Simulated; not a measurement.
Runs of the program on PbS. The structure is cubic, space group Pm-3m (No. 221). Conventional cell: a = 3.654 Å, b = 3.654 Å, c = 3.654 Å, α = 90.00°, β = 90.00°, γ = 90.00°. Pb (site symmetry m-3m) is surrounded by 8 S at 3.16 Å. Around S (site symmetry m-3m) lie 8 Pb at 3.16 Å. Measurements of this composition are mostly on another form, of space group No. 225.

```tsv
level	gap on the mesh (eV)	pressure (GPa)	relaxed volume (Å³/atom)
PBEsol+D3(BJ)	none	0.0	(b)
revPBE+D4	none	0.0	23.41
RPBE+D4	none	0.0	23.37
RPBE+D3(BJ)	none	0.0	18.65
revPBE+D3(BJ)	none	0.0	(a)
```

Alike in all rows: task relaxation of cell and atoms; potentials or basis built-in PAW; no spin polarisation; cell relaxed; k mesh 7 × 7 × 7; cutoff (eV) 420; smearing fermi-dirac 0.05 eV.

Q: Estimate the missing entries.

A: (a) 23.01; (b) 21.89.

Caveats: the plane-wave basis is chosen anew once the cell has moved, so the energies of steps on either side of that aren't comparable; pairwise dispersion overbinds metals, which lowers pressure and volume; the PAW data sets come from PBE, with cores solved anew for the run's functional, which leaves a small shift of forces and pressure; the volume moved by over 15 % (some runs).

A k mesh can miss the band edges, and the runs leave out spin-orbit coupling on Pb.

A gap of «none» marks a metal or a gap under the smearing width.

Runs at the PBE level aren't shown here.

Wall time of the runs with 2 atoms in the input: revPBE+D3(BJ) cell relaxation, 1.6 s; RPBE+D4 cell relaxation, 1.7 s; revPBE+D4 cell relaxation, 1.8 s; PBEsol+D3(BJ) cell relaxation, 1.9 s; RPBE+D3(BJ) cell relaxation, 2.3 s. They ran on 2 threads of Intel Xeon 6975P-C (Granite Rapids). The times give a sense of scale, and aren't a controlled comparison. The hosts were shared with other jobs. The program was a development build.
